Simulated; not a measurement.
Settings compared: CsFeS2

Run with:

```bash
dft run input.yaml --threads 1 --pin off --max-ram 2560MiB --backend cpu --events-out ev --progress --plain --runs-dir out
```

Input:

```yaml
crystal:
  lattice:
    - [0.0, 0.0, 5.438425]
    - [7.154238, 0.0, 0.0]
    - [3.577119, 5.980261, -2.719212]
  atoms:
    - { symbol: S, position: [0.0, 0.244, 0.0] }
    - { symbol: S, position: [0.0, 0.756, 0.0] }
    - { symbol: Cs, position: [0.329, 0.671, 0.658] }
    - { symbol: Cs, position: [0.671, 0.329, 0.342] }
    - { symbol: Fe, position: [0.242, 0.0, 0.0] }
    - { symbol: Fe, position: [0.758, 0.0, 0.0] }
    - { symbol: S, position: [0.651, 0.849, 0.302] }
    - { symbol: S, position: [0.349, 0.151, 0.698] }
  symmetry: { tolerance: 0.0003 }
kpoints:
  mp_grid: { grid: [4, 4, 4], shift: [0, 0, 0] }
magnetization:
  spin_polarized: false
scf:
  occupations: { method: fermi_dirac }
hamiltonian:
  pseudopotentials: { kind: paw }
  xc: pbe
basis:
  ecutwfc: 420
output:
  forces: true
  stress: true
  eigenvalues: true
```

Origin of the cell: a database entry, scaled a little.

The smearing width isn't typed, so it takes its default of 0.1 eV.

Output of this run (shortened):

```
Pseudopotentials: kind: paw
Pseudopotential: S, paw, valence charge 6, recommended cutoff 420 eV (normal), S.paw
Pseudopotential: Cs, paw, valence charge 9, recommended cutoff 420 eV (normal), Cs.paw
Pseudopotential: Fe, paw, valence charge 16, recommended cutoff 420 eV (normal), Fe.paw
Functional definition: PBE
  exchange = pbe_x(kappa = kappa, mu = beta*pi^2/3)
  correlation = pbe_c(beta = beta)
Crystal: 8 atoms, lattice volume = 232.679 Å³
Basis set: ecut = 420 eV, 4525 PW (Γ), exchange–correlation on 80×96×100 points (8 copies of the dense FFT grid, shifted against one another)
Bands: 45, of which v1, the nominal top of the filled ones, is band 37 counted from 1 (36 counted from 0)
Symmetry: 8 space group operations
Space group: Immm (ITA 71), of the structure as read, at distance tolerance 1.8e-3 Å
[… 7 lines left out …]
Initial density: superposition of atomic densities (neutral atoms: chi_scale 0, normalization atom), corrected by the library's trained network
Functional: x = pbe(κ = 0.804, μ = 0.219515), c = pbe(β = 0.066725)
SCF iter   1: F=—  HF=-23916.599966 eV  Δρ=2.42e-3  dr2=6.48e-3
SCF iter   2: F=—  HF=-23916.601603 eV  Δρ=1.88e-3  dr2=3.90e-3
SCF iter   3: F=—  HF=-23916.600102 eV  Δρ=3.96e-4  dr2=2.25e-4
SCF iter   4: F=—  HF=-23916.600107 eV  Δρ=1.43e-4  dr2=3.88e-5
SCF iter   5: F=—  HF=-23916.600010 eV  Δρ=6.05e-5  dr2=1.13e-5
SCF iter   6: F=—  HF=-23916.600010 eV  Δρ=2.00e-5  dr2=1.77e-6
SCF iter   7: F=—  HF=-23916.600010 eV  Δρ=1.38e-5  dr2=4.84e-7
SCF iter   8: F=-23916.600010 eV  HF=-23916.600010 eV  Δρ=4.23e-6  dr2=5.63e-8
SCF 1 converged in 8 iterations: F = -23916.600010 eV  dr2 = 5.63e-8
SCF converged after 8 iterations
Free energy (F): -23916.600010 eV
Harris-Foulkes:  -23916.600010 eV  (|F-HF|=4.87e-8)
Internal energy: -23916.312554 eV  (E = F + TS)
E sigma→0 (E₀):  -23916.456282 eV
Entropy (-TS):   -0.287455 eV (-35.932 meV/atom)
Fermi energy:    5.736991 eV
--- Per-component energies (eV) ---
  E_band       = -939.062552
  E_kinetic    = 1408.266255
  E_local      = -10266.465854  (includes V_loc(G=0)·N_el)
  E_nonlocal   = 608.354978
  E_hartree    = 4433.935134
  E_xc         = -970.050089
  E_vxc        = -902.364354  (∫ρ·V_xc dr)
  E_paw        = -15264.097991  (= ΣΔE_a)
  E_vpaw       = -654.702871  (= ΣTr[D̂ρ^β])
  E_aug_tail   = 0.001718  (compensation charges beyond the density's cutoff)
  E_ewald      = -3866.256706
  E_smearing   = -0.287455  (= −TS)
  Σ components = -23916.600010   (vs F -23916.600010, Δ=0.00e0)
--- Forces (eV/Å), atoms counted from 1 ---
  atom   1  S     -1.187720    -0.000000     0.000000
  atom   2  S      1.187720     0.000000    -0.000000
  atom   3  Cs    -0.000000    -0.015893    -0.000000
  atom   4  Cs     0.000000     0.015893     0.000000
  atom   5  Fe    -0.000000    -0.000000     0.729370
  atom   6  Fe     0.000000     0.000000    -0.729370
  atom   7  S      0.000000    -1.790397    -0.000000
  atom   8  S     -0.000000     1.790397     0.000000
  max |Σ_I F_I| component: 0.00e0 eV/Å
--- Stress (GPa, compression-positive) ---
       -2.914787       0.000000      -0.000000
        0.000000      -3.818747       0.000000
       -0.000000       0.000000      -5.630905
  P = ⅓ Tr σ = -4.1215 GPa (-41.215 kbar)
```

The same input was run again with these changes:

1. `hamiltonian.hubbard` default → { sites: [{ species: Fe, l: d, u_eff: 3.0 }], double_counting: fll }; `crystal.symmetry` { tolerance: 0.0003 } → { detect: false }
2. `hamiltonian.xc` pbe → rpbe
3. `hamiltonian.xc` pbe → rpbe; `scf.n_extra_bands` default → 8
4. `scf.n_extra_bands` default → 0; `scf.occupations` { method: fermi_dirac } → { method: fermi_dirac, width: 0.3 }; `scf.max_iter` default → 60

| run | end | SCF iterations | P (GPa) | max force component (eV/Å) | moment (μB) | ΔE(σ→0) (meV/atom) |
| --- | --- | --- | --- | --- | --- | --- |
| base | converged | 8 | -4.12 | 1.790 | – | 0 |
| 1 | converged | 22 | -2.75 | 1.890 | – | – |
| 2 | converged | 9 | -2.23 | 1.674 | – | – |
| 3 | converged | 9 | -2.23 | 1.674 | – | – |
| 4 | input refused | 0 | – | – | – | – |

Energies are compared only where functional, datasets, charge and starting cell are the same.

Caveats of the base run: no spin polarisation, so a magnetic state may lie lower; the k mesh is coarse if the cell is a metal.

Run 2: forces of this functional can be a tenth off on datasets made under PBE.
Run 3: forces of this functional can be a tenth off on datasets made under PBE.

Time of the base run: 9 s on 1 thread of Intel(R) Xeon(R) Platinum 8488C (Sapphire Rapids), with other jobs on the host, peak memory 0.59 GiB, from the program's own first density.
